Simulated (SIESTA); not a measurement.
# MgTe in SIESTA: the effect of functional

The system is MgTe.

```xyz
4
Lattice="4.5200 0.0000 0.0000 -2.2600 3.9144 0.0000 0.0000 0.0000 7.3300" Properties=species:S:1:pos:R:3 pbc="T T T"
Te    2.2600    1.3048    6.4870
Te    0.0000    2.6096    2.8220
Mg    2.2600    1.3048    3.6650
Mg    0.0000    2.6096    0.0000
```

Alike in all runs:

```yaml
Program: SIESTA 5.4.2
Task: single point
Basis: DZP (energy shift 0.003 Ry; two zetas on semicore shells)
Grid_cutoff: 800 Ry
Energy_shift: 0.003 Ry
k_mesh: 7 × 7 × 4
Occupations: fermi-dirac, width 0.05 eV
Spin: no spin polarisation
```

Task: One run gave: gap on the mesh 2.53 eV; pressure 2.9 GPa. Which functional did it use?
A. BLYP
B. PBEsol
C. AM05
D. PW91
E. LDA

Result: D.

| functional | potentials or basis | gap on the mesh (eV) | pressure (GPa) |
| --- | --- | --- | --- |
| LDA | PseudoDojo 0.4 standard (LDA files) | 2.35 | 0.4 |
| PBEsol | PseudoDojo 0.4 standard (PBEsol files) | 2.45 | 1.7 |
| AM05 | PseudoDojo 0.4 standard (PBEsol files) | 2.52 | 2.1 |
| WC | PseudoDojo 0.4 standard (PBEsol files) | 2.45 | 1.8 |
| PW91 | PseudoDojo 0.4 standard (PBE files) | 2.53 | 2.9 |
| revPBE | PseudoDojo 0.4 standard (PBE files) | 2.66 | 3.9 |
| RPBE | PseudoDojo 0.4 standard (PBE files) | 2.68 | 4.1 |
| BLYP | PseudoDojo 0.4 standard (PBE files) | 2.64 | 4.1 |

Caveats: spin-orbit coupling is left out, which moves the levels of the heavy elements; an odd mesh through Γ misses points on the zone boundary, where band edges often lie; the basis of atomic orbitals isn't converged, which shifts pressures, moduli and gaps; the potentials were made for another functional, which shifts forces and pressure (some runs).

Runs at the PBE level aren't shown here.

Timing: 8 timed runs behind this (inputs of 4 atoms) took 47 to 60 s of wall time each (median 56 s), on one thread of AMD EPYC 7R43 (Zen 3). For example: LDA single point, 47 s; BLYP single point, 55 s; AM05 single point, 55 s; RPBE single point, 56 s; PBEsol single point, 57 s; PW91 single point, 60 s. Each time covers all that its run computed. The hosts were shared, so the times are rough.
